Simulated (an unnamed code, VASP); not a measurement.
Two plane-wave programs on InAs

```
CELL_PARAMETERS angstrom
4.31140 0.00000 0.00000
-2.15570 3.73378 0.00000
0.00000 0.00000 7.08879
ATOMIC_POSITIONS crystal
In 0.33333 0.66667 0.00059
In 0.66667 0.33333 0.50059
As 0.33333 0.66667 0.37491
As 0.66667 0.33333 0.87491
```

Measurements of this composition are mostly on another form, of space group No. 216.

Alike in both runs: task single point; functional PBE; k mesh 7 × 7 × 4; occupations gaussian, width 0.013 eV; no spin polarisation.

|  | VASP | unnamed code |
| --- | --- | --- |
| version | VASP 6.6.1 | unnamed code |
| potentials or method | VASP PAW PBE potentials, release 64 (In_d, As) | unnamed-code PAW |
| plane-wave cutoff (eV) | 520 | 420 |
| valence electrons in the cell | 36 | 56 |

|  | VASP | unnamed code | unnamed code less VASP |
| --- | --- | --- | --- |
| gap on the k mesh at the Fermi level (eV) | none | none | - |
| pressure (GPa) | 2.0 | 2.0 | -0.05 |
| rms of the force components (eV/Å) | 0.006 | 0.006 | 0.0000 |

Atom by atom the forces differ by 0.000 eV/Å (rms over components). A gap of «none» marks a metal or a gap that the smearing closes. The two sets of potentials don't hold the same shells in valence.

Caveats: this crystal is a semiconductor, whose small gap the functional closes, so the metal is an error of the method.

Run times:

- unnamed code: 9.6 s of wall time on 2 threads of an Intel Xeon at 2.5 GHz (Skylake/Cascade Lake), started by `dft run input.yaml --threads 2 --pin off --max-ram 5632MiB --backend cpu --events-out ev --progress --plain --runs-dir out`.

Each time is that of a single run on a shared host, so it is rough. A time includes anything else that the run computed. The unnamed code was a development build.
